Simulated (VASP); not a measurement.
# CsI (Fm-3m) in VASP: a series of runs

Runs on CsI. Level: PBEsol. Tasks: single point.

All numbers are computed with VASP 6.6.1; they aren't measurements. Logs are shortened: lines on timing, memory, paths and dates and some standing lists are left out, and cuts for length are marked.

### 1 The crystal as given

It takes space group Fm-3m (No. 225, cubic). The conventional cell has a = 7.810 Å, b = 7.810 Å, c = 7.810 Å, α = 90.00°, β = 90.00°, γ = 90.00°. Cs (site symmetry m-3m) has 6 I at 3.91 Å as nearest neighbours. I (site symmetry m-3m) is surrounded by 6 Cs at 3.91 Å.

The cell comes from a database or a generator and needn't be the stable form of this composition.

### 2 Single point, PBEsol

Contents of INCAR:

```
SYSTEM = CsI
ADDGRID = .False. ; ALGO = Normal
EDIFF = 1E-8 ; ENCUT = 900
GGA = PS ; ISIF = 2
ISMEAR = 0 ; LASPH = .True.
LCHARG = .False. ; LREAL = .False.
LWAVE = .False. ; NELM = 100
PREC = Accurate ; SIGMA = 0.02
```

Contents of KPOINTS:

```
k-points
0
Gamma
  9 9 9
  0 0 0
```

Contents of POSCAR:

```
CsI
1.0
    0.0000000000      3.9050812520      3.9050812520
    3.9050812520      0.0000000000      3.9050812520
    3.9050812520      3.9050812520      0.0000000000
Cs I
1 1
Direct
    0.0068730000      0.0052240000      0.0037130000
    0.4739350000      0.5114000000      0.5078310000
```

Potentials or basis: VASP PAW PBE potentials, release 64 (Cs_sv, I).

Command:

```
cat potpaw_PBE.64/Cs_sv/POTCAR potpaw_PBE.64/I/POTCAR > POTCAR
mpirun -np 1 vasp_std > vasp.out
```

OUTCAR:

```text
SYSTEM = CsI
   EDIFF = 1E-8
   ENCUT = 900
   GGA = PS
   ISIF = 2
   ISMEAR = 0
   LASPH = .True.
   LREAL = .False.
   NELM = 100
   PREC = Accurate

 ion  position               nearest neighbor table
   1  0.007  0.005  0.004-
   2  0.474  0.511  0.508-

  LATTYP: Found a face centered cubic cell.
 ALAT       =     7.8101625040

  Lattice vectors:

 A1 = (   0.0000000000,   3.9050812520,   3.9050812520)
 A2 = (   3.9050812520,   0.0000000000,   3.9050812520)
 A3 = (   3.9050812520,   3.9050812520,   0.0000000000)

Analysis of symmetry for initial positions (statically):
=====================================================================
 Subroutine PRICEL returns:
 Original cell was already a primitive cell.

 Routine SETGRP: Setting up the symmetry group for a
 face centered cubic supercell.

 Subroutine GETGRP returns: Found  1 space group operations
 (whereof  1 operations were pure point group operations)
 out of a pool of 48 trial point group operations.

The static configuration has the point symmetry C_1 .

Analysis of symmetry for dynamics (positions and initial velocities):
=====================================================================
 Subroutine PRICEL returns:
 Original cell was already a primitive cell.

 Routine SETGRP: Setting up the symmetry group for a
 face centered cubic supercell.

 Subroutine GETGRP returns: Found  1 space group operations
 (whereof  1 operations were pure point group operations)
 out of a pool of 48 trial point group operations.

The dynamic configuration has the point symmetry C_1 .

 Subroutine INISYM returns: Found  1 space group operations
 (whereof  1 operations are pure point group operations),
 and found     1 'primitive' translations

----------------------------------------------------------------------------------------

                                     Primitive cell

  volume of cell :     119.1023

  direct lattice vectors                    reciprocal lattice vectors
     0.000000000  3.905081252  3.905081252    -0.128038309  0.128038309  0.128038309
     3.905081252  0.000000000  3.905081252     0.128038309 -0.128038309  0.128038309
     3.905081252  3.905081252  0.000000000     0.128038309  0.128038309 -0.128038309

  length of vectors
     5.522618869  5.522618869  5.522618869     0.221768856  0.221768856  0.221768856

  position of ions in fractional coordinates (direct lattice)
     0.006873000  0.005224000  0.003713000
     0.473935000  0.511400000  0.507831000

  ion indices of the primitive-cell ions
   primitive index   ion index
                 1           1
                 2           2

----------------------------------------------------------------------------------------

 KPOINTS: k-points

Automatic generation of k-mesh.
 Grid dimensions read from file:
 generate k-points for:    9    9    9

 Generating k-lattice:

  Cartesian coordinates                     Fractional coordinates (reciprocal lattice)
    -0.014226479  0.014226479  0.014226479     0.111111111  0.000000000  0.000000000
     0.014226479 -0.014226479  0.014226479     0.000000000  0.111111111  0.000000000
     0.014226479  0.014226479 -0.014226479     0.000000000  0.000000000  0.111111111

  Length of vectors
     0.024640984  0.024640984  0.024640984

  Shift w.r.t. Gamma in fractional coordinates (k-lattice)
     0.000000000  0.000000000  0.000000000

 Subroutine IBZKPT returns following result:
 ===========================================

 Found    365 irreducible k-points:

 Following reciprocal coordinates:
            Coordinates               Weight
  0.000000  0.000000  0.000000      1.000000
  0.111111  0.000000  0.000000      2.000000
  0.000000  0.111111  0.000000      2.000000
  0.000000  0.000000  0.111111      2.000000
  0.111111  0.111111  0.111111      2.000000
  0.222222  0.000000  0.000000      2.000000
[... 16 lines left out ...]
  0.111111  0.000000  0.222222      2.000000
  0.111111  0.111111 -0.111111      2.000000
 [... further k-points ...]
   k-points           NKPTS =    365   k-points in BZ     NKDIM =    365   number of bands    NBANDS=     12
   number of dos      NEDOS =    301   number of ions     NIONS =      2
   total plane-waves  NPLWV = 157464
   dimension x,y,z NGX =    54 NGY =   54 NGZ =   54
   dimension x,y,z NGXF=   108 NGYF=  108 NGZF=  108
   ions per type =               1   1
   NGX,Y,Z   is equivalent  to a cutoff of  16.26, 16.26, 16.26 a.u.
   NGXF,Y,Z  is equivalent  to a cutoff of  32.51, 32.51, 32.51 a.u.
 SYSTEM =  CsI
   PREC   = accura    normal or accurate (medium, high low for compatibility)
   ISTART =      0    job   : 0-new  1-cont  2-samecut
   ICHARG =      2    charge: 1-file 2-atom 10-const
   ISPIN  =      1    spin polarized calculation?
   LNONCOLLINEAR =      F non collinear calculations
   LSORBIT =      F    spin-orbit coupling
   LASPH  =      T    aspherical Exc in radial PAW
   ENCUT  =  900.0 eV  66.15 Ry    8.13 a.u.  13.51 13.51 13.51*2*pi/ulx,y,z
   NELM   =    100;   NELMIN=  2; NELMDL= -5     # of ELM steps
   EDIFF  = 0.1E-07   stopping-criterion for ELM
   LREAL  =      F    real-space projection
   EDIFFG = 0.1E-06   stopping-criterion for IOM
   NSW    =      0    number of steps for IOM
   IBRION =     -1    ionic relax: 0-MD 1-quasi-New 2-CG
   NFREE  =      0    steps in history (QN), initial steepest desc. (CG)
   ISIF   =      2    stress and relaxation
   ISYM   =      2    0-nonsym 1-usesym 2-fastsym
   POTIM  = 0.5000    time-step for ionic-motion
   TEBEG  =    0.0;   TEEND  =   0.0 temperature during run
   PSTRESS=    0.0 pullay stress
   NELECT =      16.0000    total number of electrons
   NUPDOWN=      -1.0000    fix difference up-down
   EMIN   =  10.00;   EMAX   =-10.00  energy-range for DOS
   EFERMI =   0.00;   METHOD = LEGACY
   ISMEAR =     0;   SIGMA  =   0.02  broadening in eV -4-tet -1-fermi 0-gaus
   EFERMI_NEDOS =   21; number of points for ismear=-14 and -15
   IALGO  =     38    algorithm
   IMIX   =      4    mixing-type and parameters
     AMIX     =   0.40;   BMIX     =  1.00
     AMIX_MAG =   1.60;   BMIX_MAG =  1.00
  volume/ion in A,a.u.               =      59.55       401.87
  Fermi-wavevector in a.u.,A,eV,Ry     =   0.838445  1.584432  9.564767  0.702991
  Thomas-Fermi vector in A             =   1.952501
   LORBIT       =      0    0 simple, 1 ext, 2 COOP (PROOUT), +10 PAW based schemes
   GGA     = PS    functional components
   LHFCALC =     F    Hartree Fock is set to
   AEXX    =    0.0000 exact exchange contribution
   IVDW    =     0    specifies the selected vdW correction
   LEPSILON=     F    determine dielectric tensor
   LRPA    =     F    only Hartree local field effects (RPA)
 non-spin polarized calculation
 Gauss-broadening in eV      SIGMA  =   0.02
  energy-cutoff  :      900.00
  volume of cell :      119.10
 maximum number of plane-waves:      7391
 NGX is ok and might be reduce to    54
   NGX = 27   NGY = 27   NGZ = 27

 number of electron      16.0000000 magnetization

 Free energy of the ion-electron system (eV)
  ---------------------------------------------------
  ext. energy  EPLUGINS =         0.00000000
  ---------------------------------------------------
  free energy    TOTEN  =        -5.74639956 eV

  energy without entropy =       -5.74639956  energy(sigma->0) =       -5.74639956

 E-fermi :  -0.6986     XC(G=0):  -6.8712

 val. band max:       -0.8575193950   @ k =   0.0000   0.0000   0.0000
 cond. band min:       2.9266238733   @ k =   0.0000   0.0000   0.0000
 fundamental gap:      3.7841432683
 Fermi energy:        -0.6985946160

 k-point     1 :       0.0000    0.0000    0.0000
  band No.  band energies     occupation
      1     -20.7928      2.00000
      2     -11.0725      2.00000
      3      -7.5745      2.00000
      4      -7.5723      2.00000
      5      -7.5708      2.00000
      6      -0.8587      2.00000
      7      -0.8577      2.00000
      8      -0.8575      2.00000
      9       2.9266      0.00000
     10       4.7622      0.00000
     11       4.7754      0.00000
     12       4.7934      0.00000

 k-point     2 :       0.1111    0.0000    0.0000
  band No.  band energies     occupation
      1     -20.7919      2.00000
      2     -11.0769      2.00000
      3      -7.5750      2.00000
      4      -7.5734      2.00000
      5      -7.5657      2.00000
      6      -0.9755      2.00000
      7      -0.9004      2.00000
      8      -0.9001      2.00000
      9       3.1755      0.00000
     10       4.7614      0.00000
     11       4.8772      0.00000
     12       4.8884      0.00000

 k-point     3 :       0.0000    0.1111    0.0000
  band No.  band energies     occupation
      1     -20.7919      2.00000
      2     -11.0772      2.00000
      3      -7.5771      2.00000
      4      -7.5732      2.00000
      5      -7.5636      2.00000
      6      -0.9777      2.00000
      7      -0.9000      2.00000
      8      -0.8958      2.00000
      9       3.1761      0.00000
     10       4.7270      0.00000
     11       4.8781      0.00000
     12       4.8987      0.00000
[... 286 lines left out ...]
 k-point    23 :       0.1111    0.0000    0.2222
  band No.  band energies     occupation
      1     -20.7898      2.00000
      2     -11.0844      2.00000
      3      -7.5879      2.00000
      4      -7.5843      2.00000
      5      -7.5488      2.00000
      6      -1.2372      2.00000
      7      -0.9510      2.00000
      8      -0.9286      2.00000
      9       3.6593      0.00000
     10       4.4500      0.00000
     11       5.2872      0.00000
     12       5.3387      0.00000

 k-point    24 :       0.1111    0.1111   -0.1111
  band No.  band energies     occupation
      1     -20.7899      2.00000
      2     -11.0842      2.00000
      3      -7.5892      2.00000
      4      -7.5834      2.00000
      5      -7.5486      2.00000
      6      -1.2377      2.00000
      7      -0.9528      2.00000
      8      -0.9270      2.00000
      9       3.6603      0.00000
     10       4.4467      0.00000
     11       5.2865      0.00000
     12       5.3571      0.00000

 [... further k-points ...]
[... 5 lines left out ...]
  --------------------------------------------------------------------------------------
  -------------------------------------------------------------------------------------
  Total       -0.3953635     -0.3282142     -0.3389009      0.0048516     -0.0128770      0.0044882
  in kB       -5.3184734     -4.4151734     -4.5589316      0.0652648     -0.1732222      0.0603759
  external PRESSURE =      -4.7641928 kB  Pullay stress =       0.0000000 kB

 VOLUME and BASIS-vectors are now :
 -----------------------------------------------------------------------------
  energy-cutoff  :      900.00
  volume of cell :      119.10
      direct lattice vectors                 reciprocal lattice vectors
     0.000000000  3.905081252  3.905081252    -0.128038309  0.128038309  0.128038309
     3.905081252  0.000000000  3.905081252     0.128038309 -0.128038309  0.128038309
     3.905081252  3.905081252  0.000000000     0.128038309  0.128038309 -0.128038309

 POSITION                                       TOTAL-FORCE (eV/Angst)
 -----------------------------------------------------------------------------------
      0.03490      0.04134      0.04724         0.025023     -0.073509     -0.067756
      3.98018      3.83388      3.84781        -0.025023      0.073509      0.067756
 -----------------------------------------------------------------------------------
    total drift:                                0.000013     -0.000037     -0.000032

  FREE ENERGIE OF THE ION-ELECTRON SYSTEM (eV)
  ---------------------------------------------------
  free  energy   TOTEN  =        -5.7463995631 eV

  energy  without entropy=       -5.7463995631  energy(sigma->0) =       -5.74639956
```

Wall time 13 min (1 thread of AMD EPYC 9R45 (Zen 5), shared host); peak memory 1.4 GiB.

What came out:

```
Free energy            : -5.7464 eV
Pressure               : -0.5 GPa
Largest force          : 0.103 eV/Å
Band gap on the k mesh : 3.78 eV, direct
```

Forces on the atoms (eV/Å):
```
Cs   0.025 -0.074 -0.068
I   -0.025  0.074  0.068
```

Stress tensor (GPa, compression positive):
```
-0.53  0.01  0.01
 0.01 -0.44 -0.02
 0.01 -0.02 -0.46
```

Levels at points of the mesh, in eV from the valence-band top:
```tsv
k point	band 6	band 7	band 8	band 9	band 10	band 11
(0.00, 0.00, 0.00)	0.00	0.00	0.00	3.78	5.62	5.63
```

Caveat: the PAW data sets were made with another functional, which shifts forces and pressure a little; spin-orbit coupling is left out, which moves the levels of the heavy elements; an odd mesh through Γ misses points on the zone boundary, where band edges often lie.

### 3 Single point, PBEsol

Contents of INCAR:

```
SYSTEM = CsI
ADDGRID = .False. ; ALGO = Normal
EDIFF = 1E-6 ; ENCUT = 220
GGA = PS ; ISIF = 2
ISMEAR = 0 ; LASPH = .True.
LCHARG = .False. ; LREAL = .False.
LWAVE = .False. ; NELM = 100
PREC = Accurate ; SIGMA = 0.05
```

Contents of KPOINTS:

```
k-points
0
Gamma
  2 2 2
  0 0 0
```

Contents of POSCAR:

```
CsI
1.0
    0.0000000000      3.9050812520      3.9050812520
    3.9050812520      0.0000000000      3.9050812520
    3.9050812520      3.9050812520      0.0000000000
Cs I
1 1
Direct
    0.0000000000      0.0000000000      0.0000000000
    0.5000000000      0.5000000000      0.5000000000
```

Potentials or basis: VASP PAW PBE potentials, release 64 (Cs_sv, I).

Command:

```
cat potpaw_PBE.64/Cs_sv/POTCAR potpaw_PBE.64/I/POTCAR > POTCAR
mpirun -np 1 vasp_std > vasp.out
```

Run time: 3.5 s. Hardware: 1 thread of AMD EPYC 9R45 (Zen 5), shared host; peak memory 0.11 GiB.

These settings aren't checked as converged: the numbers below hold their error.

Results:

```yaml
Free_energy: -5.7036 eV
Band_gap_on_the_k_mesh: 3.76 eV, direct
```

Caveat: the k mesh is coarse (spacing up to 0.70 Å⁻¹), so the values aren't converged; the cutoff is under 1.25 times the usual one of these potentials, so pressure, stress and relaxed cells hold a basis-set (Pulay) error; the PAW data sets were made with another functional, which shifts forces and pressure a little; spin-orbit coupling is left out, which moves the levels of the heavy elements.

### 4 Single point, PBEsol

INCAR is that of step 3.

KPOINTS is that of step 3.

Contents of POSCAR:

```
CsI
1.0
    0.0000000000      3.9050812520      3.9050812520
    3.9050812520      0.0000000000      3.9050812520
    3.9050812520      3.9050812520      0.0000000000
Cs I
1 1
Direct
    0.0068730000      0.0052240000      0.0037130000
    0.4739350000      0.5114000000      0.5078310000
```

Command:

```
cat potpaw_PBE.64/Cs_sv/POTCAR potpaw_PBE.64/I/POTCAR > POTCAR
mpirun -np 1 vasp_std > vasp.out
```

Wall time 4.6 s (1 thread of AMD EPYC 9R45 (Zen 5), shared host); peak memory 0.11 GiB.

The run converged, but some of its settings lie outside the range that counts as converged, so its numbers aren't taken as properties of the crystal.

Results:

```
Free energy            : -5.6970 eV
Largest force          : 0.084 eV/Å
Band gap on the k mesh : 3.77 eV, direct
```

Caveat: the k mesh is coarse (spacing up to 0.70 Å⁻¹), so the values aren't converged; the cutoff is under 1.25 times the usual one of these potentials, so pressure, stress and relaxed cells hold a basis-set (Pulay) error; the PAW data sets were made with another functional, which shifts forces and pressure a little; spin-orbit coupling is left out, which moves the levels of the heavy elements.

### 5 Single point, PBEsol

Edit INCAR of step 4 so:

```diff
@@ -2,3 +2,3 @@
 ADDGRID = .False. ; ALGO = Normal
-EDIFF = 1E-6 ; ENCUT = 220
+EDIFF = 1E-6 ; ENCUT = 340
 GGA = PS ; ISIF = 2
```

KPOINTS is that of step 4.

Contents of POSCAR:

```
CsI
1.0
    0.0000000000      3.9050812520      3.9050812520
    3.9050812520      0.0000000000      3.9050812520
    3.9050812520      3.9050812520      0.0000000000
Cs I
1 1
Direct
    0.0000000000      0.0000000000      0.0000000000
    0.5000000000      0.5000000000      0.5000000000
```

Command:

```
cat potpaw_PBE.64/Cs_sv/POTCAR potpaw_PBE.64/I/POTCAR > POTCAR
mpirun -np 1 vasp_std > vasp.out
```

It took 5 s on 1 thread of AMD EPYC 9R45 (Zen 5), shared host; peak memory 0.15 GiB.

The run converged, but some of its settings lie outside the range that counts as converged, so its numbers aren't taken as properties of the crystal.

Results:

```
Free energy            : -5.7033 eV
Pressure               : -0.4 GPa
Band gap on the k mesh : 3.76 eV, direct
```

Caveat: the k mesh is coarse (spacing up to 0.70 Å⁻¹), so the values aren't converged; the PAW data sets were made with another functional, which shifts forces and pressure a little; spin-orbit coupling is left out, which moves the levels of the heavy elements.
